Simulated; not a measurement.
Starting structure, (100) slab as cut from the bulk (FePt3, Pm-3m (No. 221), (1 0 0) face):

```yaml
crystal:
  lattice:
    - [3.91207, 0.00000, 0.00000]
    - [0.00000, 3.91207, 0.00000]
    - [0.00000, 0.00000, 22.82415]
  atoms:
    - { symbol: Fe, position: [0.00000, 0.00000, 0.32860] }
    - { symbol: Pt, position: [0.50000, 0.50000, 0.32860] }
    - { symbol: Pt, position: [0.00000, 0.50000, 0.41430] }
    - { symbol: Pt, position: [0.50000, 0.00000, 0.41430] }
    - { symbol: Fe, position: [0.00000, 0.00000, 0.50000] }
    - { symbol: Pt, position: [0.50000, 0.50000, 0.50000] }
    - { symbol: Pt, position: [0.00000, 0.50000, 0.58570] }
    - { symbol: Pt, position: [0.50000, 0.00000, 0.58570] }
    - { symbol: Fe, position: [0.00000, 0.00000, 0.67140] }
    - { symbol: Pt, position: [0.50000, 0.50000, 0.67140] }
```

Level of theory: DFT PBE, scalar-relativistic, plane waves, PAW. Settings: cutoff 420 eV, Γ-centred mesh 9×9×1 on the computed 10-atom cell, Gaussian smearing of 0.10 eV; collinear spin from starting moments 3.66 0.43 0.43 0.43 3.66 0.43 0.43 0.43 3.66 0.43 μB. The cell repeats along c with a dipole correction in the vacuum.

All atoms are free. The cell is fixed. Force threshold 0.02 eV/Å. The density starts from the converged run of the unrelaxed slab.

```csv
step,E − E_final (eV),largest force (eV/Å)
1,0.021,0.246
2,0.009,0.265
3,0.000,0.015
4,0.000,0.016
```

(1) What is the final structure?

Spin-orbit coupling is left out, which matters for the bands of heavy elements. The run saw a state lower than the one given here. Only parallel moments were tried here.

## Answers

(1)
```
CELL_PARAMETERS angstrom
3.91207 0.00000 0.00000
0.00000 3.91207 0.00000
0.00000 0.00000 22.82415
ATOMIC_POSITIONS crystal
Fe 0.00000 0.00000 0.33135
Pt 0.50000 0.50000 0.32993
Pt 0.00000 0.50000 0.41436
Pt 0.50000 0.00000 0.41436
Fe 0.00000 0.00000 0.50000
Pt 0.50000 0.50000 0.50000
Pt 0.00000 0.50000 0.58564
Pt 0.50000 0.00000 0.58564
Fe 0.00000 0.00000 0.66865
Pt 0.50000 0.50000 0.67007
```

Cost: 1 run of about 14 core-minutes, on Arm Neoverse V1 (shared hosts).